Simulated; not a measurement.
NbGa3: one input, then a changed one

The cell is the one relaxed in the Materials Project (mp-1973), not relaxed further here; entries there can be hypothetical.

First run: DFT, LDA, all-electron PAW with datasets made for the crystal, scalar-relativistic.

Command: `dft run input.yaml --threads 1 --pin off --max-ram 4096MiB --backend cpu --events-out ev --progress --plain --runs-dir out` The run took about 54 s on 1 thread of a shared machine.

```yaml
crystal:
  lattice:
    - [-1.8977151679, 1.8977151679, 4.3653698802]
    - [1.8977151679, -1.8977151679, 4.3653698802]
    - [1.8977151679, 1.8977151679, -4.3653698802]
  atoms:
    - { symbol: Nb, position: [0.0, 0.0, 0.0] }
    - { symbol: Ga, position: [0.5, 0.5, 0.0] }
    - { symbol: Ga, position: [0.75, 0.25, 0.5] }
    - { symbol: Ga, position: [0.25, 0.75, 0.5] }
kpoints:
  mp_grid: { grid: [12, 12, 12] }
  band_path:
    path:
      - [0.0, 0.0, 0.0]
      - [0.0, 0.0, 0.5]
      - [0.25, 0.25, 0.25]
      - [0.0, 0.5, 0.0]
      - [0.0, 0.0, 0.0]
      - [0.5, 0.5, -0.5]
      - [0.297245448, 0.702754552, -0.297245448]
      - [-0.297245448, 0.297245448, 0.297245448]
      - [0.0, 0.0, 0.0]
    npoints: 8
scf:
  occupations: { method: fermi_dirac, width: 0.03 }
hamiltonian:
  xc: lda
  pseudopotentials: { kind: all_electron, datasets: crystal }
output:
  forces: true
  stress: true
  eigenvalues: true
  efg: { contact_densities: true }
```

Result: converged; pressure -5.91 GPa; no gap on the k mesh; 11 SCF iterations.

A second run of a changed input logged this at its end:

```
Error: YAML parse error: error: line 37 column 3: unknown field `ENCUT`, expected one of ecutwfc, ecutrho_ratio, smooth_cutoff_half_width, xc_grid, low_memory, fft_grid_basis, precision, gaussian, splines
  --> <input>:37:3
   |
35 |   efg: { contact_densities: true }
36 | basis:
37 |   ENCUT: 60
   |   ^ unknown field `ENCUT`, expected one of ecutwfc, ecutrho_ratio, smooth_cutoff_half_width, xc_grid, low_memory, fft_grid_basis, precision, gaussian, splines
```

Task: What was wrong with the input?

Result: A keyword of another program, by this change (others could give a like log):
```diff
@@ -25,4 +25,5 @@
 scf:
   occupations: { method: fermi_dirac, width: 0.03 }
+  max_iter: 80
 hamiltonian:
   xc: lda
@@ -33,3 +34,5 @@
   eigenvalues: true
   efg: { contact_densities: true }
+basis:
+  ENCUT: 60
```
